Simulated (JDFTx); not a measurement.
## YSb under changes of volume

One of the cells (29.647 Å³/atom); the others are scaled copies at fixed shape and fractional positions:

```
CELL_PARAMETERS angstrom
0.00000 3.09500 3.09500
3.09500 0.00000 3.09500
3.09500 3.09500 0.00000
ATOMIC_POSITIONS crystal
Sb 0.00000 0.00000 0.00000
Y 0.50000 0.50000 0.50000
```

| Quantity | Value |
| --- | --- |
| Program | JDFTx 1.7.0 (patched build) |
| Functional | r2SCAN |
| Potentials or basis | SG15-PBE-1.2 with smoothed tails |
| Cutoff | 1088 eV |
| Density cutoff | 8708 eV |
| k mesh | 5 × 5 × 5 |
| Occupations | fermi-dirac, width 0.05 eV |
| Spin | no spin polarisation |

```csv
volume (Å³/atom),energy over the lowest point (meV/atom),pressure (GPa)
27.868,16.23,3.8
28.461,5.19,2.1
29.054,0.00,0.6
29.647,0.09,-0.7
30.240,?,?
30.833,14.09,-3.0
31.426,27.15,-4.0
```

Q: What does the run at 30.240 Å³/atom give?

A: Energy over the lowest point 4.93 meV/atom; pressure -1.9 GPa.

Worked out: A Birch-Murnaghan fit of order 3 (a polynomial in V^(-2/3)) to the other rows has its minimum at 29.34 Å³/atom with B0 = V·E''(V) = 67 GPa and B' = 4.0. It gives 4.94 meV/atom at 30.240 Å³/atom, against the run's 4.93, and -dE/dV = -1.9 GPa, against -1.9.

Energies are extrapolated to zero smearing.

Caveats: the potentials were made for another functional, which shifts forces and pressure.

Run times: 7 timed runs behind this (r2SCAN equation of state; inputs of 2 atoms) took 83 s to 2.5 min of wall time each (median 85 s), on one thread of Intel Xeon 6975P-C (Granite Rapids). Launch command: `jdftx -c 1 -i YSb.in -o YSb.out`. The hosts were shared with other jobs, which can slow a run.
